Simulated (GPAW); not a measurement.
Runs of GPAW 26.7.0 on SiO2. The structure is tetragonal, space group I-42d (No. 122). The conventional cell has a = 4.955 Å, b = 4.955 Å, c = 7.311 Å, α = 90.00°, β = 90.00°, γ = 90.00°. Si (site symmetry -4) is surrounded by 4 O at 1.61 Å. O (site symmetry 2) has 2 Si at 1.61 Å as nearest neighbours. The cell comes from a database or a generator and needn't be the stable form of this composition.

| task | level | potentials or basis | band path | band points | gap on the mesh (eV) | pressure (GPa) | V0 of scaled cells (Å³/atom) | B0 (GPa) | largest force (eV/Å) |
| --- | --- | --- | --- | --- | --- | --- | --- | --- | --- |
| band structure | LDA | the program's PAW data sets (release 1.2.1) made for this functional, pw | GXYSGZS1NPY1Z,XP | 60 | 5.73 | 1.7 | - | - | 0.16 |
| equation of state | PBEsol | PAW data sets generated in the run's folder for this functional, pw | - | - | - | - | 15.44 | (b) | - |
| equation of state | LDA | the program's PAW data sets (release 1.2.1) made for this functional, pw | - | - | - | - | 15.12 | 167 | - |
| band structure | r2SCAN | GPAW PAW data sets (gpaw-data 1.2.1), pw | GXYSGZS1NPY1Z,XP | 60 | (c) | 2.8 | - | - | (a) |

Alike in all rows: no spin polarisation; cell as given; k mesh 5 × 5 × 5; cutoff (eV) 800; smearing fermi-dirac 0.05 eV.

Q: Estimate the missing entries.

A: (a) 0.23; (b) 158; (c) 6.60.

Caveats: the cell was scaled at fixed shape and fractional positions, which overstates the stiffness of a crystal with free parameters, most of all of layers and chains (some runs); the PAW data sets were made with another functional, which shifts forces and pressure a little (some runs).

A k mesh can miss the band edges.

Not every run made on this cell is shown here.

Wall time of the runs with 6 atoms in the input: LDA band structure, 3.1 min; LDA equation of state, 6.3 min; PBEsol equation of state, 7.5 min; r2SCAN band structure, 11 min. They ran on one thread of Arm Neoverse V2 or Intel Xeon Platinum 8375C (Ice Lake). The times give a sense of scale, and aren't a controlled comparison. The hosts were shared, so the times are rough.
